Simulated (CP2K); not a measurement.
Runs of CP2K 2026.2 on ScB2. Symmetry: P6/mmm, No. 191, hexagonal system. The conventional cell has a = 3.150 Å, b = 3.150 Å, c = 3.520 Å, α = 90.00°, β = 90.00°, γ = 120.00°. Around Sc (site symmetry 6/mmm) lie 12 B at 2.53 Å. B (site symmetry -6m2) is surrounded by 3 B at 1.82 Å. 

```csv
level,cutoff of the non-local correlation (Ry),gap on the mesh (eV),pressure (GPa)
SCAN,-,none,(a)
PW91,-,none,-1.4
LDA,-,none,-6.8
PBEsol,-,none,(b)
rev-vdW-DF2,300,none,-2.9
```

Alike in all rows: task atomic charges; potentials or basis POTENTIAL_UZH Sc GTH-PBE-q11, B GTH-PBE-q3; TZVP-MOLOPT-PBE-GTH basis; no spin polarisation; cell as given; k mesh 10 × 10 × 8; smearing fermi-dirac 0.05 eV.

Estimate the missing entries.

(a) -1.7; (b) -4.5.

Caveats: the potentials were made for another functional, which shifts forces and pressure; the basis of atomic orbitals isn't converged, which shifts pressures, moduli and gaps.

A gap of «none» marks a metal or a gap under the smearing width.

Runs at the PBE level aren't shown here.

Run times: 5 timed runs behind this (inputs of 3 atoms) took 99 s to 4.9 min of wall time each (median 2.1 min), on one thread of Arm Neoverse V2. Launch command: `OMP_NUM_THREADS=1 cp2k.psmp -i scb2_charges.inp -o scb2_charges.out`. The hosts were shared with other jobs, which can slow a run.
